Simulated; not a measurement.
**Ir: what the functional changes**

Aim: hold the geometry of Ir and change the functional (LDA, PBEsol, r²SCAN), with LAPW and PAW, to see how pressure and electronic structure move. Some runs scale the volume too.

Computed with an electronic-structure code (DFT, scalar-relativistic, functionals as named in each step, unless a step's input says otherwise).

**1. The starting structure**

The structure is cubic, space group Fm-3m (No. 225). The conventional cell has a = 3.854 Å, b = 3.854 Å, c = 3.854 Å, α = 90.00°, β = 90.00°, γ = 90.00°. Around Ir (site symmetry m-3m) lie 12 Ir at 2.73 Å.

As a file:

```
Ir
1.0
     0.00000    1.92696    1.92696
     1.92696    0.00000    1.92696
     1.92696    1.92696    0.00000
Ir
1
Direct
  0.00000 0.00000 0.00000
```

**2. LDA, LAPW**

input.yaml

```yaml
crystal:
  lattice:
    - [0.0, 1.9269646676, 1.9269646676]
    - [1.9269646676, 0.0, 1.9269646676]
    - [1.9269646676, 1.9269646676, 0.0]
  atoms:
    - { symbol: Ir, position: [0.0, 0.0, 0.0] }
kpoints:
  mp_grid: { grid: [18, 18, 18] }
  band_path:
    path:
      - [0.0, 0.0, 0.0]
      - [0.5, 0.0, 0.5]
      - [0.625, 0.25, 0.625]
      - [0.375, 0.375, 0.75]
      - [0.0, 0.0, 0.0]
      - [0.5, 0.5, 0.5]
      - [0.5, 0.25, 0.75]
      - [0.5, 0.0, 0.5]
    npoints: 5
scf:
  occupations: { method: fermi_dirac, width: 0.03 }
hamiltonian:
  xc: lda
  pseudopotentials: { kind: all_electron, lapw: { basis_error: 0.0005 } }
output:
  forces: true
  stress: true
  eigenvalues: true
```

Standard output, cut to the lines that bear on the results:

```text
LAPW: plane waves up to 8.898 Å⁻¹, error target 5.0e-4 eV per atom; small_component_spin mean_spin; Ir in spheres of 1.363 Å, 41 of its electrons in bands, Dirac shells []
[...]
Pseudopotentials: kind: all_electron
Pseudopotential: Ir, LAPW, valence charge 41, Koelling and Harmon's equation, gaussian nucleus
Functional definition: SPW92
[...]
Crystal: 1 atoms, lattice volume = 14.310 Å³
Basis set: ecut = 301.6217994753193 eV, 169 PW (Γ), exchange–correlation at level 2
Bands: 25, of which v1, the nominal top of the filled ones, is band 21 counted from 1 (20 counted from 0)
Symmetry: 48 space group operations
Space group: Fm-3m (ITA 225), of the structure as read, at distance tolerance 2.4e-5 Å
k-points: 195 of 5832
[...]
SCF iter   1: F=—  HF=-484754.317719 eV  |F-HF|=—  |Δ(HF+E_count)|=         —  Δρ=1.68e-2  dr2=1.56e-2  ethr=3.75e-5  ⟨swp⟩=3.3  Hψ=31828  notcnv=0
[...]
the basis was enlarged: its passes take 1015.6 KiB over the memory plan, 1 of 1 planned eigensolver slots
[...]
SCF iter   7: F=-484754.228933 eV  HF=-484754.228933 eV  |F-HF|=5.82e-11  |Δ(HF+E_count)|=   2.20e-8  Δρ=2.26e-6  dr2=3.05e-10  ethr=2.56e-10  ⟨swp⟩=2.0  Hψ=14138  notcnv=0
[...]
NSCF: frozen V_eff on 36 k-points
SCF converged after 7 iterations
Free energy (F): -484754.228933 eV
[...]
E sigma→0 (E₀):  -484754.227367 eV
Entropy (-TS):   -0.003132 eV (-3.132 meV/atom)
Fermi energy:    31.238653 eV
[...]
--- Forces (eV/Å), atoms counted from 1 ---
  atom   1  Ir    -0.00000000    -0.00000000    -0.00000000
[...]
--- Stress (GPa, compression-positive) ---
      -12.542160       0.000000       0.000000
        0.000000     -12.542160       0.000000
        0.000000       0.000000     -12.542160
  P = ⅓ Tr σ = -12.5422 GPa (-125.422 kbar)
--- Band table (eV; the first three rows and the last of 195) ---
  k-point 0: bands = ["-253.9419", "-253.9419", "-253.9419", "-253.9016", "-253.9016", "-61.7035", "-26.1035", "-26.0636", "-26.0636", "-26.0636", "-26.0479", "-26.0479", "-26.0479", "-18.1170", "-18.1170", "-18.1170", "20.1777", "27.3648", "27.3648", "27.3648", "30.0386", "30.0386", [...]
[...]
```

Wall time 28 s (1 thread, shared host).

Read from it: pressure -12.54 GPa; no gap.

**3. LDA, PAW**

Edit input.yaml of step 2 so:

```diff
@@ -24,3 +24,3 @@
   xc: lda
-  pseudopotentials: { kind: all_electron, lapw: { basis_error: 0.0005 } }
+  pseudopotentials: { kind: paw }
 output:
@@ -29 +29,2 @@
   eigenvalues: true
+  efg: { contact_densities: true }
```

Standard output, cut to the lines that bear on the results:

```text
Ir: output.efg is read without spin–orbit coupling, which moves field gradients at and beside such atoms by some per cent and up to a factor of two; PAW files take it under magnetization.noncollinear and magnetization.spin_orbit
[...]
Pseudopotentials: kind: paw
Pseudopotential: Ir, paw, valence charge 17, recommended cutoff 420 eV (normal)
[... 1 set-up line as earlier in the session ...]
[...]
Crystal: 1 atoms, lattice volume = 14.310 Å³
Basis set: ecut = 420 eV, 283 PW (Γ)
Bands: 13, of which v1, the nominal top of the filled ones, is band 9 counted from 1 (8 counted from 0)
[... 2 set-up lines as earlier in the session ...]
k-points: 195 of 5832
[...]
SCF iter   1: F=—  HF=-11663.377165 eV  |F-HF|=—  |Δ(HF+E_count)|=         —  Δρ=5.66e-3  dr2=7.01e-4  ethr=1.77e-3  ⟨swp⟩=5.4  Hψ=13306  notcnv=0
[...]
NSCF: frozen V_eff on 36 k-points
SCF converged after 6 iterations
Free energy (F): -11663.377368 eV
[...]
E sigma→0 (E₀):  -11663.375802 eV
Entropy (-TS):   -0.003133 eV (-3.133 meV/atom)
Fermi energy:    25.129712 eV
[...]
--- Forces (eV/Å), atoms counted from 1 ---
  atom   1  Ir    -0.00000000     0.00000000    -0.00000000
[...]
--- Stress (GPa, compression-positive) ---
      -12.553250      -0.000000      -0.000000
       -0.000000     -12.553250      -0.000000
        0.000000       0.000000     -12.553250
  P = ⅓ Tr σ = -12.5533 GPa (-125.533 kbar)
--- PAW observables at the nuclei: V_zz in 10²¹ V/m², potentials from the cell's mean, atoms counted from 1 ---
  atom   1  Ir V_zz =    +0.000000   η = 0.0000   by run symmetry: forbidden
            electrostatic potential = -15797.951415 V   contact ρ = 11123754.365830 e/Å³
--- Band table (eV; the first three rows and the last of 195) ---
  k-point 0: bands = ["-67.8186", "-24.2300", "-24.2300", "-24.2300", "14.0633", "21.2537", "21.2537", "21.2537", "23.9295", "23.9295", "38.7857", "44.1800", "44.1800"]
[...]
```

Wall time 3.7 s (1 thread, shared host).

Read from it: pressure -12.55 GPa; no gap.

**4. PBEsol, LAPW**

Edit input.yaml of step 3 so:

```diff
@@ -23,4 +23,4 @@
 hamiltonian:
-  xc: lda
-  pseudopotentials: { kind: paw }
+  xc: pbesol
+  pseudopotentials: { kind: all_electron, lapw: { basis_error: 0.0005 } }
 output:
@@ -29,2 +29 @@
   eigenvalues: true
-  efg: { contact_densities: true }
```

Standard output, cut to the lines that bear on the results:

```text
LAPW: plane waves up to 8.898 Å⁻¹, error target 5.0e-4 eV per atom; small_component_spin mean_spin; Ir in spheres of 1.363 Å, 41 of its electrons in bands, Dirac shells []
[...]
[... 2 set-up lines as earlier in the session ...]
Functional definition: PBEsol
[...]
Crystal: 1 atoms, lattice volume = 14.310 Å³
Basis set: ecut = 301.6422332171566 eV, 169 PW (Γ), exchange–correlation at level 2
Bands: 25, of which v1, the nominal top of the filled ones, is band 21 counted from 1 (20 counted from 0)
[... 2 set-up lines as earlier in the session ...]
k-points: 195 of 5832
[...]
SCF iter   1: F=—  HF=-484889.811524 eV  |F-HF|=—  |Δ(HF+E_count)|=         —  Δρ=1.79e-2  dr2=1.83e-2  ethr=4.42e-5  ⟨swp⟩=3.3  Hψ=31697  notcnv=0
[...]
the basis was enlarged: its passes take 1022.2 KiB over the memory plan, 1 of 1 planned eigensolver slots
[...]
SCF iter   7: F=-484889.723153 eV  HF=-484889.723153 eV  |F-HF|=2.33e-10  |Δ(HF+E_count)|=   1.30e-8  Δρ=1.51e-6  dr2=1.38e-10  ethr=1.55e-10  ⟨swp⟩=2.0  Hψ=14131  notcnv=0
[...]
NSCF: frozen V_eff on 36 k-points
SCF converged after 7 iterations
Free energy (F): -484889.723153 eV
[...]
E sigma→0 (E₀):  -484889.721602 eV
Entropy (-TS):   -0.003102 eV (-3.102 meV/atom)
Fermi energy:    31.426955 eV
[...]
--- Forces (eV/Å), atoms counted from 1 ---
  atom   1  Ir     0.00000000     0.00000000     0.00000000
[...]
--- Stress (GPa, compression-positive) ---
       -6.881392      -0.000000      -0.000000
       -0.000000      -6.881392       0.000000
       -0.000000       0.000000      -6.881392
  P = ⅓ Tr σ = -6.8814 GPa (-68.814 kbar)
--- Band table (eV; the first three rows and the last of 195) ---
[... band rows left out ...]
[...]
```

Run time: 32 s. Hardware: 1 thread, shared host.

Read from it: pressure -6.88 GPa; no gap.

**5. PBEsol, PAW**

Edit input.yaml of step 4 so:

```diff
@@ -24,3 +24,3 @@
   xc: pbesol
-  pseudopotentials: { kind: all_electron, lapw: { basis_error: 0.0005 } }
+  pseudopotentials: { kind: paw }
 output:
@@ -29 +29,2 @@
   eigenvalues: true
+  efg: { contact_densities: true }
```

Standard output, cut to the lines that bear on the results:

```text
Ir: output.efg is read without spin–orbit coupling, which moves field gradients at and beside such atoms by some per cent and up to a factor of two; PAW files take it under magnetization.noncollinear and magnetization.spin_orbit
[...]
[... 3 set-up lines as earlier in the session ...]
[...]
Crystal: 1 atoms, lattice volume = 14.310 Å³
Basis set: ecut = 420 eV, 283 PW (Γ), exchange–correlation on 40×40×40 points (8 copies of the dense FFT grid, shifted against one another)
Bands: 13, of which v1, the nominal top of the filled ones, is band 9 counted from 1 (8 counted from 0)
[... 2 set-up lines as earlier in the session ...]
k-points: 195 of 5832
[...]
NSCF: frozen V_eff on 36 k-points
SCF converged after 6 iterations
Free energy (F): -11799.031711 eV
[...]
E sigma→0 (E₀):  -11799.030160 eV
Entropy (-TS):   -0.003102 eV (-3.102 meV/atom)
Fermi energy:    25.320893 eV
[...]
--- Forces (eV/Å), atoms counted from 1 ---
  atom   1  Ir    -0.00000000    -0.00000000    -0.00000000
[...]
--- Stress (GPa, compression-positive) ---
       -6.847126       0.000000       0.000000
        0.000000      -6.847126       0.000000
       -0.000000      -0.000000      -6.847126
  P = ⅓ Tr σ = -6.8471 GPa (-68.471 kbar)
--- PAW observables at the nuclei: V_zz in 10²¹ V/m², potentials from the cell's mean, atoms counted from 1 ---
  atom   1  Ir V_zz =    +0.000000   η = 0.0000   by run symmetry: forbidden
            electrostatic potential = -15797.780559 V   contact ρ = 11152094.796415 e/Å³
--- Band table (eV; the first three rows and the last of 195) ---
  k-point 0: bands = ["-67.5795", "-24.0389", "-24.0389", "-24.0389", "14.2238", "21.4476", "21.4476", "21.4476", "24.1170", "24.1170", "38.8849", "44.3218", "44.3218"]
[...]
```

Wall time 3.7 s (1 thread, shared host).

Read from it: pressure -6.85 GPa; no gap.

**6. r²SCAN, LAPW**

Edit input.yaml of step 5 so:

```diff
@@ -23,4 +23,4 @@
 hamiltonian:
-  xc: pbesol
-  pseudopotentials: { kind: paw }
+  xc: r2scan
+  pseudopotentials: { kind: all_electron, lapw: { basis_error: 0.0005 } }
 output:
@@ -29,2 +29 @@
   eigenvalues: true
-  efg: { contact_densities: true }
```

Standard output, cut to the lines that bear on the results:

```text
LAPW: plane waves up to 8.899 Å⁻¹, error target 5.0e-4 eV per atom; small_component_spin mean_spin; Ir in spheres of 1.363 Å, 41 of its electrons in bands, Dirac shells []
[...]
[... 2 set-up lines as earlier in the session ...]
Functional definition: r2SCAN
[...]
Crystal: 1 atoms, lattice volume = 14.310 Å³
Basis set: ecut = 301.70056908534724 eV, 169 PW (Γ), exchange–correlation at level 3
Bands: 25, of which v1, the nominal top of the filled ones, is band 21 counted from 1 (20 counted from 0)
[... 2 set-up lines as earlier in the session ...]
k-points: 195 of 5832
[...]
SCF iter   1: F=—  HF=-485081.345565 eV  |F-HF|=—  |Δ(HF+E_count)|=         —  Δρ=1.39e-2  dr2=1.02e-2  dr2_τ=1.03e0  ethr=2.46e-5  ⟨swp⟩=3.7  Hψ=32239  notcnv=0
[...]
the basis was enlarged: its passes take 6.7 MiB over the memory plan, 1 of 1 planned eigensolver slots
[...]
SCF iter   6: F=-485081.369213 eV  HF=-485081.369213 eV  |F-HF|=2.18e-7  |Δ(HF+E_count)|=   1.33e-5  Δρ=2.24e-5  dr2=3.06e-8  dr2_τ=3.86e-8  ethr=6.95e-9  ⟨swp⟩=3.0  Hψ=15036  notcnv=0
[...]
NSCF: frozen V_eff on 36 k-points
SCF converged after 6 iterations
Free energy (F): -485081.369213 eV
[...]
E sigma→0 (E₀):  -485081.367757 eV
Entropy (-TS):   -0.002912 eV (-2.912 meV/atom)
Fermi energy:    31.358645 eV
[...]
--- Forces (eV/Å), atoms counted from 1 ---
  atom   1  Ir    -0.00000000     0.00000000     0.00000000
[...]
--- Stress (GPa, compression-positive) ---
       -2.699755       0.000000      -0.000000
        0.000000      -2.699755      -0.000000
       -0.000000      -0.000000      -2.699755
  P = ⅓ Tr σ = -2.6998 GPa (-26.998 kbar)
--- Band table (eV; the first three rows and the last of 195) ---
[... band rows left out ...]
[...]
```

Run time: 31 s. Hardware: 1 thread, shared host.

In short: pressure -2.70 GPa; no gap.

**7. r²SCAN, PAW**

Edit input.yaml of step 6 so:

```diff
@@ -24,3 +24,3 @@
   xc: r2scan
-  pseudopotentials: { kind: all_electron, lapw: { basis_error: 0.0005 } }
+  pseudopotentials: { kind: paw }
 output:
@@ -29 +29,2 @@
   eigenvalues: true
+  efg: { contact_densities: true }
```

Standard output, cut to the lines that bear on the results:

```text
Ir: output.efg is read without spin–orbit coupling, which moves field gradients at and beside such atoms by some per cent and up to a factor of two; PAW files take it under magnetization.noncollinear and magnetization.spin_orbit
[...]
[... 1 set-up line as earlier in the session ...]
Pseudopotential: Ir, paw, valence charge 17, recommended cutoff 500 eV (meta_gga)
[... 1 set-up line as earlier in the session ...]
[...]
Crystal: 1 atoms, lattice volume = 14.310 Å³
Basis set: ecut = 500 eV, 339 PW (Γ), exchange–correlation on 80×80×80 points (64 copies of the dense FFT grid, shifted against one another)
Bands: 13, of which v1, the nominal top of the filled ones, is band 9 counted from 1 (8 counted from 0)
[... 2 set-up lines as earlier in the session ...]
k-points: 195 of 5832
[...]
NSCF: frozen V_eff on 36 k-points
SCF converged after 6 iterations
Free energy (F): -11948.725382 eV
[...]
E sigma→0 (E₀):  -11948.723926 eV
Entropy (-TS):   -0.002911 eV (-2.911 meV/atom)
Fermi energy:    25.254341 eV
[...]
--- Forces (eV/Å), atoms counted from 1 ---
  atom   1  Ir    -0.00000000     0.00000000    -0.00000000
[...]
--- Stress (GPa, compression-positive) ---
       -2.842277       0.000000       0.000000
        0.000000      -2.842277       0.000000
        0.000000       0.000000      -2.842277
  P = ⅓ Tr σ = -2.8423 GPa (-28.423 kbar)
--- PAW observables at the nuclei: V_zz in 10²¹ V/m², potentials from the cell's mean, atoms counted from 1 ---
  atom   1  Ir V_zz =    +0.000000   η = 0.0000   by run symmetry: forbidden
            electrostatic potential = -15797.807907 V   contact ρ = 11161141.937904 e/Å³
--- Band table (eV; the first three rows and the last of 195) ---
  k-point 0: bands = ["-69.6967", "-25.5382", "-25.5382", "-25.5382", "13.8247", "21.2760", "21.2760", "21.2760", "23.9402", "23.9402", "39.5011", "45.2298", "45.2298"]
[...]
```

Wall time 9.8 s (1 thread, shared host).

Read from it: pressure -2.84 GPa; no gap.

**8. r²SCAN, LAPW, volume × 0.96**

input.yaml

```yaml
crystal:
  lattice:
    - [0.0, 1.900921412, 1.900921412]
    - [1.900921412, 0.0, 1.900921412]
    - [1.900921412, 1.900921412, 0.0]
  atoms:
    - { symbol: Ir, position: [0.0, 0.0, 0.0] }
kpoints:
  mp_grid: { grid: [18, 18, 18] }
scf:
  occupations: { method: fermi_dirac, width: 0.03 }
hamiltonian:
  xc: r2scan
  pseudopotentials: { kind: all_electron, lapw: { basis_error: 0.0005 } }
output:
  forces: true
  stress: true
  eigenvalues: true
```

Standard output, cut to the lines that bear on the results:

```text
LAPW: plane waves up to 9.048 Å⁻¹, error target 5.0e-4 eV per atom; small_component_spin mean_spin; Ir in spheres of 1.344 Å, 41 of its electrons in bands, Dirac shells []
[...]
[... 3 set-up lines as earlier in the session ...]
[...]
Crystal: 1 atoms, lattice volume = 13.738 Å³
Basis set: ecut = 311.91961479263466 eV, 169 PW (Γ), exchange–correlation at level 3
Bands: 25, of which v1, the nominal top of the filled ones, is band 21 counted from 1 (20 counted from 0)
[... 2 set-up lines as earlier in the session ...]
k-points: 195 of 5832
[...]
SCF iter   1: F=—  HF=-485081.324451 eV  |F-HF|=—  |Δ(HF+E_count)|=         —  Δρ=1.43e-2  dr2=1.01e-2  dr2_τ=9.99e-1  ethr=2.43e-5  ⟨swp⟩=3.7  Hψ=32275  notcnv=0
[...]
the basis was enlarged: its passes take 6.6 MiB over the memory plan, 1 of 1 planned eigensolver slots
[...]
SCF iter   6: F=-485081.350643 eV  HF=-485081.350643 eV  |F-HF|=2.17e-7  |Δ(HF+E_count)|=   1.30e-5  Δρ=2.30e-5  dr2=3.03e-8  dr2_τ=3.77e-8  ethr=6.87e-9  ⟨swp⟩=3.0  Hψ=14987  notcnv=0
[...]
SCF converged after 6 iterations
Free energy (F): -485081.350643 eV
[...]
E sigma→0 (E₀):  -485081.349310 eV
Entropy (-TS):   -0.002667 eV (-2.667 meV/atom)
Fermi energy:    32.952384 eV
[...]
--- Forces (eV/Å), atoms counted from 1 ---
  atom   1  Ir    -0.00000000     0.00000000    -0.00000000
[...]
--- Stress (GPa, compression-positive) ---
       13.762490       0.000000      -0.000000
        0.000000      13.762490       0.000000
       -0.000000       0.000000      13.762490
  P = ⅓ Tr σ = 13.7625 GPa (137.625 kbar)
--- Band table (eV; the first three rows and the last of 195) ---
[... band rows left out ...]
[...]
```

Run time: 30 s. Hardware: 1 thread, shared host.

Result: pressure 13.76 GPa; no gap.

**9. r²SCAN, PAW, volume × 0.96**

Edit input.yaml of step 8 so:

```diff
@@ -13,3 +13,3 @@
   xc: r2scan
-  pseudopotentials: { kind: all_electron, lapw: { basis_error: 0.0005 } }
+  pseudopotentials: { kind: paw }
 output:
@@ -18 +18,2 @@
   eigenvalues: true
+  efg: { contact_densities: true }
```

Standard output, cut to the lines that bear on the results:

```text
Ir: output.efg is read without spin–orbit coupling, which moves field gradients at and beside such atoms by some per cent and up to a factor of two; PAW files take it under magnetization.noncollinear and magnetization.spin_orbit
[...]
[... 3 set-up lines as earlier in the session ...]
[...]
Crystal: 1 atoms, lattice volume = 13.738 Å³
Basis set: ecut = 500 eV, 339 PW (Γ), exchange–correlation on 80×80×80 points (64 copies of the dense FFT grid, shifted against one another)
Bands: 13, of which v1, the nominal top of the filled ones, is band 9 counted from 1 (8 counted from 0)
[... 2 set-up lines as earlier in the session ...]
k-points: 195 of 5832
[...]
SCF converged after 6 iterations
Free energy (F): -11948.707331 eV
[...]
E sigma→0 (E₀):  -11948.705998 eV
Entropy (-TS):   -0.002666 eV (-2.666 meV/atom)
Fermi energy:    26.594475 eV
[...]
--- Forces (eV/Å), atoms counted from 1 ---
  atom   1  Ir     0.00000000    -0.00000000    -0.00000000
[...]
--- Stress (GPa, compression-positive) ---
       13.613347       0.000000      -0.000000
       -0.000000      13.613347      -0.000000
       -0.000000      -0.000000      13.613347
  P = ⅓ Tr σ = 13.6133 GPa (136.133 kbar)
--- PAW observables at the nuclei: V_zz in 10²¹ V/m², potentials from the cell's mean, atoms counted from 1 ---
  atom   1  Ir V_zz =    +0.000000   η = 0.0000   by run symmetry: forbidden
            electrostatic potential = -15799.387483 V   contact ρ = 11161161.035353 e/Å³
--- Band table (eV; the first three rows and the last of 195) ---
  k-point 0: bands = ["-68.4895", "-24.2853", "-24.2853", "-24.2853", "14.7141", "22.3572", "22.3572", "22.3572", "25.2048", "25.2048", "40.7028", "46.6681", "46.6681"]
[...]
```

Run time: 8.2 s. Hardware: 1 thread, shared host.

Result: pressure 13.61 GPa; no gap.

**10. Comparison**

| run | pressure (GPa) | SCF cycles, all passes |
| --- | --- | --- |
| LDA, LAPW | -12.54 | 7 |
| LDA, PAW | -12.55 | 6 |
| PBEsol, LAPW | -6.88 | 7 |
| PBEsol, PAW | -6.85 | 6 |
| r²SCAN, LAPW | -2.70 | 6 |
| r²SCAN, PAW | -2.84 | 6 |
| r²SCAN, LAPW, volume × 0.96 | 13.76 | 6 |
| r²SCAN, PAW, volume × 0.96 | 13.61 | 6 |

**11. Outcome**

```
                             quantity       value
                 pressure, LDA (LAPW)  -12.54 GPa
              pressure, PBEsol (LAPW)   -6.88 GPa
              pressure, r²SCAN (LAPW)   -2.70 GPa
pressure, r²SCAN, LAPW, volume × 0.96   13.76 GPa
```

**Reading.** LAPW pressures run LDA (-12.5 GPa) < PBEsol (-6.9 GPa) < r²SCAN (-2.7 GPa); a lower pressure means a smaller equilibrium volume. A straight line through the two r²SCAN volumes puts zero pressure near 14.22 Å³/atom. Over the pairs set side by side here (LDA, PBEsol, r²SCAN, r²SCAN), PAW stays within 0.15 GPa of LAPW. Spin-orbit coupling is left out, though the cell holds Ir; in elements this heavy it can shift bands and gaps by tenths of an eV.
